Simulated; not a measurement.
**YN: the effect of functional**

YN:

```
Y N
1.0
     0.00000    2.43850    2.43850
     2.43850    0.00000    2.43850
     2.43850    2.43850    0.00000
Y N
1 1
Direct
  0.00000 0.00000 0.00000
  0.50000 0.50000 0.50000
```

Alike in all runs:

```yaml
Program: an electronic-structure code
Task: band structure
Potentials_or_basis: all-electron LAPW, scalar-relativistic
Basis_error_allowed: 0.001 eV/atom
k_mesh: 9 × 9 × 9
Occupations: fermi-dirac, width 0.05 eV
Spin: no spin polarisation
```

```csv
functional,cutoff,gap on the mesh (eV),pressure (GPa)
PBEsol,246 eV (chosen from the basis error),0.16,-2.1
LDA,245 eV (chosen from the basis error),0.15,-5.9
r2SCAN,246 eV (chosen from the basis error),?,?
```

Q: What does the run with functional r2SCAN give?

A: gap on the mesh 0.62 eV; pressure 2.0 GPa.

A k mesh can miss the band edges.

Timing: 3 timed runs behind this (inputs of 2 atoms) took 11 to 13 s of wall time each, on one thread of AMD EPYC 7R43 (Zen 3). The hosts were shared, so the times are rough. The program was a development build.
